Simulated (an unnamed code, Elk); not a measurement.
## Volume dependence in MgF₂ by APW+lo

```
Mg F
1.0
     4.62130    0.00000    0.00000
     0.00000    4.62130    0.00000
     0.00000    0.00000    3.01590
Mg F
2 4
Direct
  0.00000 0.00000 0.00000
  0.50000 0.50000 0.50000
  0.30280 0.30280 0.00000
  0.19720 0.80280 0.50000
  0.69720 0.69720 0.00000
  0.80280 0.19720 0.50000
```

Atom numbers follow the list: Mg1, Mg2, F3, F4, F5, F6.

Conventional cell: a = 4.621 Å, b = 4.621 Å, c = 3.016 Å, α = 90.00°, β = 90.00°, γ = 90.00°. Mg (atom 1) has 6 F at 1.98 Å as nearest neighbours. F (atom 3) is surrounded by 3 Mg at 1.98 Å.

The geometry is COD entry 9007534, unchecked; take it as a test cell.

Method: Elk 11.2.3 with local patches, DFT, PBE, all-electron APW+lo, Dirac cores, scalar-relativistic bands.

Settings: a Γ-centred 5×5×7 k mesh, Fermi–Dirac smearing of 0.0272 eV, R·Kmax = 7.5 on the mean sphere radius, lmax = 10, no spin polarisation; local orbitals for empty d or f shells were added to the species files; the unnamed code's LAPW agrees with Elk's plain run of this crystal within 0.15 eV in the gap (where the two part, Elk's levels and gaps are left out).

Sphere radii are held at Mg 1.79, F 1.63 bohr in all runs.

```tsv
run	gap on the k mesh (eV)	sphere charge Mg1 (e)	Vzz Mg1 (10²¹ V/m²)	sphere charge F3 (e)	Vzz F3 (10²¹ V/m²)
V/V(cell) = 0.94	7.67	10.188	0.68	8.411	-4.75
V/V(cell) = 0.96	7.51	10.177	0.66	8.404	-4.88
V/V(cell) = 0.98	7.37	10.166	0.64	8.397	-5.00
V/V(cell) = 0.99	7.29	10.161	0.63	8.394	-5.06
V/V(cell) = 1	7.22	10.156	0.62	8.391	-5.12
V/V(cell) = 1.01	7.15	10.152	0.61	8.388	-5.18
V/V(cell) = 1.02	7.08	10.147	0.60	8.385	-5.24
V/V(cell) = 1.04	6.95	10.139	0.59	8.379	-5.34
V/V(cell) = 1.06	6.82	10.130	0.57	8.373	-5.45
```

Wall time of the runs with 6 atoms in the input: unnamed code, 16 s. They ran on 2 threads of various Arm Neoverse and Intel Xeon processors. The times give a sense of scale. The hosts were shared, so the times are rough. The unnamed code was a development build.
